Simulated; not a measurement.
ThSb:

```
Th Sb
1.0
     0.00000    3.15900    3.15900
     3.15900    0.00000    3.15900
     3.15900    3.15900    0.00000
Th Sb
1 1
Cartesian
  0.0000 0.0000 0.0000
  3.1590 3.1590 3.1590
```

Base run:

```yaml
Program: an electronic-structure code
Functional: PBE
Potentials_or_basis: built-in PAW
Cutoff: "420 eV (not typed: the program's choice for these potentials)"
k_mesh: 7 × 7 × 7
Occupations: fermi-dirac, width 0.05 eV
Spin: no spin polarisation
Hubbard_terms: Th f U = 2 eV
```

Its results: band gap on the k mesh none (metal or under the smearing width); pressure 2.8 GPa.

Problem. The run is repeated on the same cell with these changes: hubbard terms from Th f U = 2 eV to none; hubbard projectors from ortho-atomic (the default) to none. What comes out?

Solution. Band gap on the k mesh none (metal or under the smearing width); pressure 2.1 GPa.

Caveats: spin-orbit coupling is left out, which moves the levels of the heavy elements; the magnetic or orbital state may not be the lowest (some runs); U without spin polarisation on a metal has little footing (some runs); the U is typed as a test and isn't derived for this compound (some runs).

Run times: of two timed runs behind this (inputs of 2 atoms), the shorter took 1.8 s of wall time and the longer 2.8 s, on 2 threads of Arm Neoverse V2. Launch command: `dft run input.yaml --threads 2 --pin off --max-ram 5632MiB --backend cpu --events-out ev --progress --plain --runs-dir out`. The hosts were shared with other jobs. The program was a development build.
